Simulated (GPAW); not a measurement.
# Moving the Hubbard U on Ta d in BaTaO3

```cif
data_structure
_symmetry_space_group_name_H-M 'P 1'
_symmetry_Int_Tables_number 1
_cell_length_a 4.1308
_cell_length_b 4.1308
_cell_length_c 4.1308
_cell_angle_alpha 90.000
_cell_angle_beta 90.000
_cell_angle_gamma 90.000
_cell_volume 70.49
loop_
_atom_site_label
_atom_site_type_symbol
_atom_site_fract_x
_atom_site_fract_y
_atom_site_fract_z
_atom_site_occupancy
Ta1 Ta 0.50000 0.50000 0.50000 1
Ba1 Ba 0.00000 0.00000 0.00000 1
O1 O 0.50000 0.50000 0.00000 1
O2 O 0.50000 0.00000 0.50000 1
O3 O 0.00000 0.50000 0.50000 1
```

The cell comes from a database or a generator and needn't be the stable form of this composition.

Kept alike: task band structure; functional PBEsol; k mesh 7 × 7 × 7; occupations fermi-dirac, width 0.05 eV; no spin polarisation. Program: GPAW, PAW data sets generated for this functional, cutoff 800 eV. The mesh is that of the run's cell of 5 atoms. No spin-orbit coupling.

| Hubbard U on Ta d, U (eV) | pressure (GPa) |
| --- | --- |
| 0 | -7.00 |
| 1 | -6.25 |
| 2 | -5.46 |
| 3 | -4.64 |
| 4 | -3.78 |
| 6 | -1.92 |
| 8 | 0.12 |

Pressure is positive in compression; the values hold the error of the finite cutoff, so their zero can differ a little from the energy's minimum. U acts here on a shell without spin polarisation. For a metal such a mesh leaves the last digits unconverged. How U acts hangs on the program's projectors.

Problem. What does the Hubbard U on Ta d change here?

Solution. The pressure rises from -7.00 to 0.12 GPa between 0 and 8 eV. U localises the shell and weakens its bonds, so the cell pushes outwards.

Wall-clock times with 5 atoms in the input: PBEsol band structure, 3.2 min; PBEsol+U band structure (6 runs), 3.5 to 4.7 min each. They ran on one thread of Intel Xeon Platinum 8488C (Sapphire Rapids). This isn't a like-for-like benchmark. The hosts were shared with other jobs, which can slow a run.
